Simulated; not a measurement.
The system is SiO2.

```xyz
12
Lattice="8.2771 0.0000 0.0000 0.0000 4.4043 2.4810 0.0000 -4.4043 2.4810" Properties=species:S:1:pos:R:3 pbc="T T T"
Si    0.5187    1.4465    2.4589
Si    4.6573   -1.4465    2.4589
Si    3.6198    1.4465    2.4589
Si    7.7583   -1.4465    2.4589
O     7.9185    1.9088    3.7283
O     4.1385    0.0000    1.9679
O     0.3586   -1.9088    3.7283
O     6.2078   -1.3758    2.8908
O     3.7800   -1.9088    3.7283
O     2.0693    1.3758    2.8908
O     4.4971    1.9088    3.7283
O     0.0000    0.0000    1.9679
```

The cell comes from a database or a generator and needn't be the stable form of this composition.

Base run:

* Program: an electronic-structure code
* Functional: PBEsol
* Potentials or basis: built-in PAW
* Cutoff: 420 eV (not typed: the program's choice for these potentials)
* k mesh: 4 × 6 × 6
* Occupations: fermi-dirac, width 0.05 eV
* Spin: no spin polarisation

Its results: band gap on the k mesh 5.78 eV, direct; pressure 2.2 GPa; largest force 0.147 eV/Å.

Problem. The run is repeated on the same cell with these changes: functional from PBEsol to PBE; cutoff from 420 eV (not typed: the program's choice for these potentials) to 800 eV. What comes out?

Solution. Band gap on the k mesh 5.80 eV, direct; pressure 4.5 GPa; largest force 0.272 eV/Å.

PBE binds less tightly than PBEsol, so the same cell stands under more pressure.

Caveats: the PAW data sets come from PBE, with cores solved anew for the run's functional, which leaves a small shift of forces and pressure (some runs).

Wall-clock times with 12 atoms in the input: PBE single point, 21 s; PBEsol band structure, 69 s. They ran on 4 threads of Arm Neoverse V1. Launch command: `dft run input.yaml --threads 4 --pin off --max-ram 11264MiB --backend cpu --events-out ev --progress --plain --runs-dir out`. This isn't a like-for-like benchmark. The hosts were shared, so the times are rough. The program was a development build.
